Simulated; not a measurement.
# Cu (Fm-3m): a series of runs

Aim: see how the results for Cu move with the level of theory and the settings. Levels: PBEsol, PBE, RPBE+D3(BJ). Tasks: single point, relaxation of cell and atoms.

Program: an electronic-structure code. These are calculated values, not measurements. Logs are shortened: lines on timing, memory, paths and dates and some standing lists are left out, and cuts for length are marked.

### Step 1. Starting point

It takes space group Fm-3m (No. 225, cubic). The conventional cell has a = 3.615 Å, b = 3.615 Å, c = 3.615 Å, α = 90.00°, β = 90.00°, γ = 90.00°. Cu (site symmetry m-3m) is surrounded by 12 Cu at 2.56 Å.

### Step 2. Single point, PBEsol

The input, input.yaml:

```yaml
crystal:
  lattice:
    - [0.0, 1.8075, 1.8075]
    - [1.8075, 0.0, 1.8075]
    - [1.8075, 1.8075, 0.0]
  atoms:
    - { symbol: Cu, position: [0.0, 0.0, 0.0] }
kpoints:
  mp_grid: { grid: [13, 13, 13] }
scf:
  occupations: { method: gaussian, width: 0.1 }
hamiltonian:
  xc: pbesol
  pseudopotentials: { kind: all_electron, lapw: { basis_error: 0.001 } }
output:
  forces: true
  stress: true
  eigenvalues: true
```

Potentials or basis: all-electron LAPW, scalar-relativistic.

Started as:

```sh
dft run input.yaml --threads 1 --pin off --max-ram 3072MiB --backend cpu --events-out ev --progress --plain --runs-dir out
```

The log of the run:

```text
Warning: RAYON_NUM_THREADS=1 ignored (pool sized by the plan → 1); use --threads N
LAPW: plane waves up to 8.794 Å⁻¹, error target 1.0e-3 eV per atom; small_component_spin mean_spin; Cu in spheres of 1.278 Å, 19 of its electrons in bands, Dirac shells [] (how accurate: hamiltonian.pseudopotentials.lapw.basis_error, Limitations)
Engine: dft, aarch64-unknown-linux-gnu
Pseudopotentials: kind: all_electron
Pseudopotential: Cu, LAPW, valence charge 19, lapw/all_electron/scalar/gaussian/Cu, Koelling and Harmon's equation, gaussian nucleus
Functional definition: PBEsol
  exchange = pbesol_x
  correlation = pbesol_c
Crystal: 1 atoms, lattice volume = 11.810 Å³
Basis set: ecut = 294.63441845311814 eV, 137 PW (Γ), exchange–correlation at level 2
Bands: 14, of which v1, the nominal top of the filled ones, is band 10 counted from 1 (9 counted from 0)
Symmetry: 48 space group operations
Space group: Fm-3m (ITA 225), of the structure as read, at distance tolerance 2.3e-5 Å
k-points: 84 of 2197
Non-local potential: Cu, projectors of the file, none
Initial density: superposition of atomic densities (chi_scale 0.1, normalization cell)
Initial wavefunctions: plane waves of lowest kinetic energy (no species holds an atomic orbital)
Functional: x = pbesol(κ = 0.804, μ = 0.12345679012345678), c = pbesol(β = 0.046)
iter 1 solved again at ethr=6.40e-4 eV; its pass at ethr=1.00e-1 eV (dr2=1.22e-1 eV) is discarded
SCF iter   1: F=—  HF=-44998.873856 eV  |F-HF|=—  |Δ(HF+E_count)|=         —  Δρ=4.69e-2  dr2=1.22e-1  ethr=6.40e-4  ⟨swp⟩=2.6  Hψ=8365  notcnv=0
preconditioner: auto → none  [insulator: Δε(μ)=0.143 eV  Ē_g=15.799 eV  σ=0.100 eV  W_gap=0.55  n_scr=0 (ndim 8)  ℏωp=35.8 eV  f_vac=0.000  D(μ)=0.33/eV (n_scr^D=0)  ε∞_Penn≈6.1]
SCF iter   2: F=—  HF=-44999.808043 eV  |F-HF|=—  |Δ(HF+E_count)|=   9.34e-1  Δρ=2.92e-2  dr2=4.89e-2  ethr=6.40e-4  ⟨swp⟩=3.0  Hψ=3910  notcnv=0
iter 3 solved again at ethr=2.84e-6 eV; its pass at ethr=2.57e-4 eV (dr2=5.39e-4 eV) is discarded
SCF iter   3: F=—  HF=-44998.000668 eV  |F-HF|=—  |Δ(HF+E_count)|=    1.81e0  Δρ=2.85e-3  dr2=5.38e-4  ethr=2.84e-6  ⟨swp⟩=2.0  Hψ=5934  notcnv=0
SCF iter   4: F=—  HF=-44997.898129 eV  |F-HF|=—  |Δ(HF+E_count)|=   1.03e-1  Δρ=4.94e-3  dr2=1.30e-3  ethr=2.83e-6  ⟨swp⟩=3.0  Hψ=3648  notcnv=0
SCF iter   5: F=—  HF=-44997.890027 eV  |F-HF|=—  |Δ(HF+E_count)|=   8.10e-3  Δρ=8.64e-4  dr2=3.75e-5  ethr=2.83e-6  ⟨swp⟩=2.2  Hψ=3188  notcnv=0
SCF iter   6: F=—  HF=-44997.889814 eV  |F-HF|=—  |Δ(HF+E_count)|=   2.13e-4  Δρ=1.98e-5  dr2=3.03e-8  ethr=1.97e-7  ⟨swp⟩=2.0  Hψ=3163  notcnv=0
SCF iter   7: F=-44997.889814 eV  HF=-44997.889814 eV  |F-HF|=5.69e-8  |Δ(HF+E_count)|=   3.88e-8  Δρ=5.27e-6  dr2=1.75e-9  ethr=1.59e-10  ⟨swp⟩=3.0  Hψ=3420  notcnv=0
SCF 1 converged in 7 iterations: F = -44997.889814 eV  dr2 = 1.75e-9
SCF converged after 7 iterations
Free energy (F): -44997.889814 eV
Harris-Foulkes:  -44997.889814 eV  (|F-HF|=5.69e-8)
Internal energy: -44997.888099 eV  (E = F + TS)
E sigma→0 (E₀):  -44997.888956 eV
Entropy (-TS):   -0.001715 eV (-1.715 meV/atom)
Fermi energy:    16.599680 eV
--- Per-component energies (eV) ---
  E_band       = -364.328957
  E_kinetic    = 45764.916658
  E_xc         = -1803.268246
  E_electrostatic = -88959.536511  (all electrons and nuclei)
  E_smearing   = -0.001715  (= −TS)
  E_closure    = 0.000000  (closes the sum)
  E_atoms      = -44993.559851  (free atoms, spherical and without spin; not in F)
  Σ components = -44997.889814   (vs F -44997.889814, Δ=0.00e0)
  Basis errors (estimates in eV, not in F): energy 1.7e-4 per atom: plane waves 1.6e-4 (1.2e-4 summed), levels above the bands 0.0e0, relativity 3.6e-9, radial functions 9.9e-6, core shells 1.3e-11; eigenvalues (radial functions only) 2.9e-6; not estimated: angular momenta, meshes, grids; target (lapw.basis_error) 1.0e-3; muffin-tin radii Cu 1.278 Å
--- Forces (eV/Å), atoms counted from 1 ---
  atom   1  Cu    -0.00000000    -0.00000000     0.00000000
  max |Σ_I F_I| component: 1.73e-31 eV/Å
--- Stress (GPa, compression-positive) ---
       -6.587467      -0.000000       0.000000
       -0.000000      -6.587467      -0.000000
        0.000000      -0.000000      -6.587467
  P = ⅓ Tr σ = -6.5875 GPa (-65.875 kbar)
--- Band table (eV; the first three rows and the last of 84) ---
  k-point 0: bands = ["-95.8328", "-53.2985", "-53.2985", "-53.2985", "6.9821", "13.4164", "13.4164", "13.4164", "14.2590", "14.2590", "39.0029", "41.5911", "41.5911", "41.5911"]
  k-point 1: bands = ["-95.8320", "-53.3047", "-53.2994", "-53.2994", "7.1975", "13.3704", "13.4569", "13.4569", "14.2435", "14.2435", "37.5315", "39.9083", "40.9622", "40.9622"]
  k-point 2: bands = ["-95.8298", "-53.3220", "-53.3020", "-53.3020", "7.8290", "13.2574", "13.5446", "13.5446", "14.2286", "14.2286", "33.6723", "39.4850", "40.0361", "40.0361"]
  k-point 83: bands = ["-95.8141", "-53.3755", "-53.3666", "-53.3392", "12.2904", "12.7625", "13.0036", "14.2290", "14.9448", "21.2572", "23.2140", "25.1940", "25.6517", "43.5235"]
```

It took 6.7 s on 1 thread of Arm Neoverse V1, shared host; peak memory 0.26 GiB.

Results:

| Item | Value |
| --- | --- |
| Free energy | -44997.8898 eV |
| Pressure | -6.6 GPa |
| Band gap on the k mesh | none (metal or under the smearing width) |

### Step 3. Single point, PBE

Edit input.yaml of step 2 so:

```diff
@@ -10,5 +10,5 @@
 scf:
-  occupations: { method: gaussian, width: 0.1 }
+  occupations: { method: gaussian, width: 0.017 }
 hamiltonian:
-  xc: pbesol
+  xc: pbe
   pseudopotentials: { kind: all_electron, lapw: { basis_error: 0.001 } }
```

Potentials or basis: all-electron LAPW, scalar-relativistic.

Started as:

```sh
dft run input.yaml --threads 1 --pin off --max-ram 3072MiB --backend cpu --events-out ev --progress --plain --runs-dir out
```

The log of the run:

```text
Warning: RAYON_NUM_THREADS=1 ignored (pool sized by the plan → 1); use --threads N
LAPW: plane waves up to 8.793 Å⁻¹, error target 1.0e-3 eV per atom; small_component_spin mean_spin; Cu in spheres of 1.278 Å, 19 of its electrons in bands, Dirac shells [] (how accurate: hamiltonian.pseudopotentials.lapw.basis_error, Limitations)
Engine: dft, aarch64-unknown-linux-gnu
Pseudopotentials: kind: all_electron
Pseudopotential: Cu, LAPW, valence charge 19, lapw/all_electron/scalar/gaussian/Cu, Koelling and Harmon's equation, gaussian nucleus
Functional definition: PBE
  parameter kappa = 0.804
  parameter beta = 0.06672455060314922
  exchange = pbe_x(kappa = kappa, mu = beta*pi^2/3)
  correlation = pbe_c(beta = beta)
Crystal: 1 atoms, lattice volume = 11.810 Å³
Basis set: ecut = 294.5652450603158 eV, 137 PW (Γ), exchange–correlation at level 2
Bands: 14, of which v1, the nominal top of the filled ones, is band 10 counted from 1 (9 counted from 0)
Symmetry: 48 space group operations
Space group: Fm-3m (ITA 225), of the structure as read, at distance tolerance 2.3e-5 Å
k-points: 84 of 2197
Non-local potential: Cu, projectors of the file, none
Initial density: superposition of atomic densities (chi_scale 0.1, normalization cell)
Initial wavefunctions: plane waves of lowest kinetic energy (no species holds an atomic orbital)
Functional: x = pbe(κ = 0.804, μ = 0.2195149727645171), c = pbe(β = 0.06672455060314922)
iter 1 solved again at ethr=5.85e-4 eV; its pass at ethr=1.00e-1 eV (dr2=1.11e-1 eV) is discarded
SCF iter   1: F=—  HF=-45035.174630 eV  |F-HF|=—  |Δ(HF+E_count)|=         —  Δρ=4.49e-2  dr2=1.11e-1  ethr=5.85e-4  ⟨swp⟩=2.6  Hψ=8370  notcnv=0
preconditioner: auto → none  [insulator: Δε(μ)=0.052 eV  Ē_g=15.911 eV  σ=0.017 eV  W_gap=0.73  n_scr=0 (ndim 8)  ℏωp=35.8 eV  f_vac=0.000  D(μ)=0.60/eV (n_scr^D=8)  ε∞_Penn≈6.1]
SCF iter   2: F=—  HF=-45035.997588 eV  |F-HF|=—  |Δ(HF+E_count)|=   8.23e-1  Δρ=2.72e-2  dr2=4.26e-2  ethr=5.85e-4  ⟨swp⟩=3.0  Hψ=4138  notcnv=0
iter 3 solved again at ethr=1.51e-6 eV; its pass at ethr=2.24e-4 eV (dr2=2.86e-4 eV) is discarded
SCF iter   3: F=—  HF=-45034.383132 eV  |F-HF|=—  |Δ(HF+E_count)|=    1.61e0  Δρ=1.98e-3  dr2=2.85e-4  ethr=1.51e-6  ⟨swp⟩=2.3  Hψ=6212  notcnv=0
SCF iter   4: F=—  HF=-45034.298901 eV  |F-HF|=—  |Δ(HF+E_count)|=   8.42e-2  Δρ=4.54e-3  dr2=1.08e-3  ethr=1.50e-6  ⟨swp⟩=3.0  Hψ=4032  notcnv=0
SCF iter   5: F=—  HF=-45034.292488 eV  |F-HF|=—  |Δ(HF+E_count)|=   6.41e-3  Δρ=7.67e-4  dr2=2.91e-5  ethr=1.50e-6  ⟨swp⟩=2.5  Hψ=3483  notcnv=0
SCF iter   6: F=—  HF=-45034.292341 eV  |F-HF|=—  |Δ(HF+E_count)|=   1.47e-4  Δρ=1.88e-5  dr2=3.36e-8  ethr=1.53e-7  ⟨swp⟩=2.0  Hψ=3159  notcnv=0
SCF iter   7: F=-45034.292341 eV  HF=-45034.292341 eV  |F-HF|=4.75e-8  |Δ(HF+E_count)|=  4.15e-10  Δρ=4.89e-6  dr2=1.68e-9  ethr=1.77e-10  ⟨swp⟩=3.0  Hψ=3410  notcnv=0
SCF 1 converged in 7 iterations: F = -45034.292341 eV  dr2 = 1.68e-9
SCF converged after 7 iterations
Free energy (F): -45034.292341 eV
Harris-Foulkes:  -45034.292341 eV  (|F-HF|=4.75e-8)
Internal energy: -45034.292273 eV  (E = F + TS)
E sigma→0 (E₀):  -45034.292307 eV
Entropy (-TS):   -0.000068 eV (-0.068 meV/atom)
Fermi energy:    16.815312 eV
--- Per-component energies (eV) ---
  E_band       = -362.446824
  E_kinetic    = 45808.568192
  E_xc         = -1840.647436
  E_electrostatic = -89002.213029  (all electrons and nuclei)
  E_smearing   = -0.000068  (= −TS)
  E_closure    = 0.000000  (closes the sum)
  E_atoms      = -45030.532457  (free atoms, spherical and without spin; not in F)
  Σ components = -45034.292341   (vs F -45034.292341, Δ=0.00e0)
  Basis errors (estimates in eV, not in F): energy 1.7e-4 per atom: plane waves 1.6e-4 (1.2e-4 summed), levels above the bands 0.0e0, relativity 7.5e-9, radial functions 6.7e-6, core shells 1.1e-11; eigenvalues (radial functions only) 2.9e-6; not estimated: angular momenta, meshes, grids; target (lapw.basis_error) 1.0e-3; muffin-tin radii Cu 1.278 Å
--- Forces (eV/Å), atoms counted from 1 ---
  atom   1  Cu    -0.00000000     0.00000000     0.00000000
  max |Σ_I F_I| component: 1.15e-31 eV/Å
--- Stress (GPa, compression-positive) ---
        1.652004      -0.000000       0.000000
       -0.000000       1.652004       0.000000
        0.000000       0.000000       1.652004
  P = ⅓ Tr σ = 1.6520 GPa (16.520 kbar)
--- Band table (eV; the first three rows and the last of 84) ---
  k-point 0: bands = ["-95.9711", "-53.2850", "-53.2850", "-53.2850", "7.2018", "13.6040", "13.6040", "13.6040", "14.4362", "14.4362", "39.2085", "41.8229", "41.8229", "41.8229"]
  k-point 1: bands = ["-95.9703", "-53.2911", "-53.2859", "-53.2859", "7.4171", "13.5582", "13.6442", "13.6442", "14.4208", "14.4208", "37.7483", "40.1254", "41.1947", "41.1947"]
  k-point 2: bands = ["-95.9681", "-53.3082", "-53.2885", "-53.2885", "8.0486", "13.4461", "13.7313", "13.7313", "14.4063", "14.4063", "33.8921", "39.6929", "40.2693", "40.2693"]
  k-point 83: bands = ["-95.9528", "-53.3611", "-53.3523", "-53.3252", "12.4796", "12.9550", "13.1959", "14.4073", "15.1250", "21.4698", "23.4308", "25.4011", "25.8730", "43.7508"]
```

Run time: 6.7 s. Hardware: 1 thread of Arm Neoverse V1, shared host; peak memory 0.26 GiB.

What came out:

```yaml
Free_energy: -45034.2923 eV
Pressure: 1.7 GPa
Band_gap_on_the_k_mesh: none (metal or under the smearing width)
```

### Step 4. Relaxation of cell and atoms, RPBE+D3(BJ)

Edit input.yaml of step 3 so:

```diff
@@ -10,5 +10,6 @@
 scf:
-  occupations: { method: gaussian, width: 0.017 }
+  occupations: { method: fermi_dirac, width: 0.05 }
 hamiltonian:
-  xc: pbe
+  xc: rpbe
+  dispersion: d3bj
   pseudopotentials: { kind: all_electron, lapw: { basis_error: 0.001 } }
@@ -17,2 +18,5 @@
   stress: true
-  eigenvalues: true
+relax:
+  f_tol: 0.01
+  max_steps: 60
+  cell: {}
```

Potentials or basis: all-electron LAPW, scalar-relativistic.

Started as:

```sh
dft run input.yaml --threads 1 --pin off --max-ram 3072MiB --backend cpu --events-out ev --progress --plain --runs-dir out
```

The log of the run:

```text
Warning: RAYON_NUM_THREADS=1 ignored (pool sized by the plan → 1); use --threads N
The last accepted step is kept in <dir> (removed where the run ends without a failure and the disk answers)
LAPW: plane waves up to 9.112 Å⁻¹, error target 1.0e-3 eV per atom; small_component_spin mean_spin; Cu in spheres of 1.240 Å, 19 of its electrons in bands, Dirac shells [] (how accurate: hamiltonian.pseudopotentials.lapw.basis_error, Limitations)
Engine: dft, aarch64-unknown-linux-gnu
Pseudopotentials: kind: all_electron
Pseudopotential: Cu, LAPW, valence charge 19, lapw/all_electron/scalar/gaussian/Cu, Koelling and Harmon's equation, gaussian nucleus
Functional definition: RPBE
  parameter kappa = 0.804
  parameter beta = 0.06672455060314922
  exchange = rpbe_x(kappa = kappa, mu = beta*pi^2/3)
  correlation = pbe_c(beta = beta)
Crystal: 1 atoms, lattice volume = 11.810 Å³
Basis set: ecut = 316.34949366472887 eV, 169 PW (Γ), exchange–correlation at level 2
Bands: 14, of which v1, the nominal top of the filled ones, is band 10 counted from 1 (9 counted from 0)
Symmetry: 48 space group operations
Space group: Fm-3m (ITA 225), of the structure as read, at distance tolerance 2.3e-5 Å
k-points: 84 of 2197
Non-local potential: Cu, projectors of the file, none
[... 75 lines left out ...]
  E_band       = -285.244805
  E_kinetic    = 45823.232547
  E_xc         = -1847.639405
  E_electrostatic = -89014.728032  (all electrons and nuclei)
  E_disp       = -3.474556  (pairwise vdW)
  E_smearing   = -0.002885  (= −TS)
  E_closure    = 0.000000  (closes the sum)
  E_atoms      = -45036.208904  (free atoms, spherical and without spin; not in F)
  Σ components = -45042.612331   (vs F -45042.612331, Δ=0.00e0)
  Basis errors (estimates in eV, not in F): energy 2.6e-4 per atom: plane waves 2.5e-4 (1.3e-4 summed), levels above the bands 1.4e-170, relativity 2.2e-8, radial functions 6.9e-6, core shells 3.9e-10; eigenvalues (radial functions only) 2.0e-6; not estimated: angular momenta, meshes, grids; target (lapw.basis_error) 1.0e-3; muffin-tin radii Cu 1.163 Å
--- Forces (eV/Å), atoms counted from 1 ---
  atom   1  Cu    -0.00000000     0.00000000     0.00000000
  max |Σ_I F_I| component: 1.23e-32 eV/Å
--- Stress (GPa, compression-positive) ---
       -0.000167      -0.000000       0.000000
       -0.000000      -0.000167       0.000000
        0.000000       0.000000      -0.000167
  P = ⅓ Tr σ = -0.0002 GPa (-0.002 kbar)
--- Relaxed structure (5 steps of the walk, 5 accepted, 1 SCFs on fresh bases) ---
  F+E_penalty+E_count = -45042.61233147 eV   max|allowed force component| = 0.000e0 eV/Å   (the final SCF, on the basis selected at the relaxed cell)
  cell:  # Å, volume = 9.7394 Å³
    - [9.728975527300224e-34, 1.6949896505834503, 1.6949896505834503]
    - [1.6949896505834503, 3.980804201678592e-36, 1.6949896505834503]
    - [1.6949896505834503, 1.6949896505834503, -7.889865132186765e-34]
  atoms:
    - { symbol: Cu, position: [0.0, 0.0, 0.0] }
```

It took 26 s on 1 thread of Arm Neoverse V1, shared host; peak memory 0.28 GiB.

Results:

| Quantity | Value |
| --- | --- |
| Free energy | -45042.6123 eV |
| Relaxed volume | 9.74 Å³/atom |
| Relaxed cell | a = 2.397 Å, b = 2.397 Å, c = 2.397 Å, α = 60.00°, β = 60.00°, γ = 60.00° |
| Space group after relaxing (to 0.05 Å) | Fm-3m (No. 225) |
| Energy gained by relaxing | 252.2 meV/atom |
| Ionic steps | 6 |
| Pressure after relaxing | 0.0 GPa |

Step by step:
| step | energy change (eV) | largest force (eV/Å) | volume (Å³) |
| --- | --- | --- | --- |
| 1 | 0.0000 | 0.0000 | 11.81 |
| 2 | -0.2060 | 0.0000 | 10.54 |
| 3 | -0.2418 | 0.0000 | 9.40 |
| 4 | -0.2522 | 0.0000 | 9.75 |
| 5 | -0.2522 | 0.0000 | 9.74 |
| 6 | -0.2522 | 0.0000 | 9.74 |

Final structure:
```
CELL_PARAMETERS angstrom
0.00000 1.69499 1.69499
1.69499 0.00000 1.69499
1.69499 1.69499 0.00000
ATOMIC_POSITIONS crystal
Cu 0.00000 0.00000 0.00000
```

Caveat: the volume moved by over 15 %; the volume moved by -18 % from the deposited cell, more than functionals usually miss.

### Step 5. Single point, PBE

The input, input.yaml:

```yaml
crystal:
  lattice:
    - [0.0, 1.8075, 1.8075]
    - [1.8075, 0.0, 1.8075]
    - [1.8075, 1.8075, 0.0]
  atoms:
    - { symbol: Cu, position: [0.0, 0.0, 0.0] }
kpoints:
  mp_grid: { grid: [13, 13, 13] }
scf:
  occupations: { method: gaussian, width: 0.025 }
hamiltonian:
  xc: pbe
  pseudopotentials: { kind: all_electron, lapw: { basis_error: 0.001 } }
output:
  forces: true
  stress: true
  eigenvalues: true
```

Started as:

```sh
dft run input.yaml --threads 1 --pin off --max-ram 3072MiB --backend cpu --events-out ev --progress --plain --runs-dir out
```

Wall time 6.4 s (1 thread of Intel Xeon Platinum 8175M at 2.50GHz (Skylake/Cascade Lake), shared host); peak memory 0.31 GiB.

Results (log left out):

```
Free energy            : -45034.2924 eV
Pressure               : 1.6 GPa
Band gap on the k mesh : none (metal or under the smearing width)
```

Levels at points of the mesh, in eV from the Fermi level:
```tsv
k point	band 6	band 7	band 8	band 9	band 10	band 11	band 12	band 13	band 14
(0.00, 0.00, 0.00)	-3.21	-3.21	-3.21	-2.38	-2.38	22.39	25.01	25.01	25.01
```

### Step 6. Overview

```tsv
task	level	cell	cutoff (eV)	smearing	gap on the mesh (eV)	pressure (GPa)
single point	PBEsol	as given	295	gaussian 0.1 eV	none	-6.6
single point	PBE	as given	295	gaussian 0.017 eV	none	1.7
relaxation of cell and atoms	RPBE+D3(BJ)	relaxed	-	fermi-dirac 0.05 eV	-	0.0
single point	PBE	as given	295	gaussian 0.025 eV	none	1.6
```

Alike in all rows: potentials or basis all-electron LAPW, scalar-relativistic; no spin polarisation; k mesh 13 × 13 × 13; basis error allowed 0.001 eV/atom.

Every run on the cell as given and a fine mesh finds a metal. The pressure there spans -6.6 GPa (PBEsol) to 1.7 GPa (PBE); a positive pressure means that this level wants a larger cell, a negative one a smaller.

Caveats: the volume moved by over 15 % (some runs); the volume moved by -18 % from the deposited cell, more than functionals usually miss (some runs).

Compare energies only between runs with the same functional and basis.
